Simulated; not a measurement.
A 6-atom cell of CsAuSe started from a crystallographic database, relaxed with r2SCAN: 4 runs, each a calculation of independent-particle optics. Space group Cmcm (No. 63), orthorhombic; conventional cell a = 7.236 Å, b = 8.690 Å, c = 7.032 Å, 36.84 Å³ an atom. Cs is surrounded by 2 Au at 3.66 Å and 5 Se at 3.66–3.83 Å; Se is surrounded by 2 Au at 2.44 Å and 5 Cs at 3.66–3.83 Å; Au is surrounded by 2 Se at 2.44 Å and 2 Cs at 3.66 Å. Calculated for a static, non-magnetic cell.

```
Cs Se Au
1.0
     3.61786   -4.34477    0.00000
     3.61786    4.34477    0.00000
     0.00000    0.00000    7.03197
Cs Se Au
2 2 2
Direct
  0.63093 0.36907 0.25000
  0.36907 0.63093 0.75000
  0.19407 0.80593 0.25000
  0.80593 0.19407 0.75000
  0.00000 0.00000 0.00000
  0.00000 0.00000 0.50000
```

On meshes this coarse, single peaks can be features of the mesh. No local fields, no excitons; the zone sum runs over the cells of the mesh, and ε∞ includes the bands left out of the spectrum. Up to four peaks are listed, those above 15 % of the tallest and inside the complete range; the four can differ from row to row. Rows marked drawn have settings drawn at random (some not listed).

| functional | k mesh | broadening (eV) | scissors (eV) | range (eV) | settings | direct gap on the mesh before scissors (eV) | ε∞ xx | ε∞ yy | ε∞ zz | complete up to (eV) | tallest peaks of mean ε₂ (eV) |
| --- | --- | --- | --- | --- | --- | --- | --- | --- | --- | --- | --- |
| PBE | 4×4×4 | 0.1 | 0.00 | 0–13 | chosen | 2.11 | 4.21 | 5.63 | 6.32 | 13.0 | 4.00 4.95 5.20 5.40 |
| r2SCAN | 4×4×4 | 0.1 | 0.00 | 0–13 | chosen | 2.38 | 3.89 | 5.12 | 5.71 | 13.0 | 4.35 5.30 5.60 7.00 |
| PBE | 4×4×4 | 0.1 | 0.90 (to HSE06) | 0–13 | chosen | 2.11 | 3.83 | 4.97 | 5.51 | 13.0 | 4.90 5.85 6.10 6.30 |
| r2SCAN | 2×2×2 | 0.15 | 0.00 | 0–20 | drawn | 2.37 | 3.90 | 5.15 | 5.74 | 20.0 | 4.40 5.60 6.90 15.50 |

The fundamental gap is indirect (1.89 eV with PBE on 4×4×4); the table holds the direct one.

Spin-orbit coupling is left out, which matters wherever the heavy atoms make up the band edges.

Cost: 4 timed runs behind this (inputs of 6 atoms) took 76 s to 3.8 min of wall time each, on 2 threads of AMD EPYC 7R13 (Zen 3). Launch command: `dft run input.yaml --threads 2 --pin off --max-ram 20275MiB --backend cpu --events-out ev --progress --plain --runs-dir out`. The hosts were shared with other jobs. The program was a development build.
